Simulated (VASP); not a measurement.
Runs of VASP 6.6.1 on TiClO. Symmetry: Pmmn, No. 59, orthorhombic system. The conventional cell has a = 3.380 Å, b = 3.790 Å, c = 8.030 Å, α = 90.00°, β = 90.00°, γ = 90.00°. Around Ti (site symmetry mm2) lie 2 O at 1.95 Å. Cl (site symmetry mm2) is surrounded by 2 Ti at 2.32 Å. O (site symmetry mm2) has 2 Ti at 1.95 Å as nearest neighbours. 

```tsv
level	potentials or basis	cell	target pressure	gap on the mesh (eV)	pressure (GPa)	relaxed volume (Å³/atom)	largest force (eV/Å)
LDA	VASP PAW LDA potentials, release 64 (Ti_sv, Cl, O)	relaxed to 2 GPa	2 GPa	none	2.0	-	-
LDA	VASP PAW LDA potentials, release 64 (Ti_sv, Cl, O)	relaxed	-	none	0.0	(a)	-
PBEsol	VASP PAW PBE potentials, release 64 (Ti_sv, Cl, O)	relaxed	-	none	0.1	16.37	0.02
PBE	VASP PAW PBE potentials, release 64 (Ti_sv, Cl, O)	relaxed	-	none	0.0	18.26	0.01
```

Alike in all rows: task relaxation of cell and atoms; no spin polarisation; k mesh 6 × 5 × 3; cutoff (eV) 600; smearing fermi-dirac 0.05 eV.

Problem. Estimate the missing entries.

Solution. (a) 15.22.

Caveats: semilocal functionals often make such compounds metallic where correlation or magnetic order opens a gap, which also shifts bond lengths; this functional lacks dispersion, which binds the layers, so the pressure and a relaxed spacing across them are unreliable (some runs); the cell is relaxed towards a set pressure, so the enthalpy falls and the energy may rise (some runs); the volume moved by over 15 % at a fixed basis, so the end points are rough (some runs); the PAW data sets were made with another functional, which shifts forces and pressure a little (some runs).

A gap of «none» marks a metal or a gap under the smearing width.

Wall-clock times with 6 atoms in the input: PBEsol cell relaxation, 16 min on one MPI rank of Intel Xeon Platinum 8488C (Sapphire Rapids); PBE cell relaxation, 36 min on one MPI rank of Intel Xeon Platinum 8488C (Sapphire Rapids); LDA cell relaxation (2 runs), 30 to 42 min each on one MPI rank of Intel Xeon Platinum 8559C (Emerald Rapids). Launch command: `mpirun -np 1 vasp_std > vasp.out`. The times give a sense of scale, and aren't a controlled comparison. The hosts were shared with other jobs.
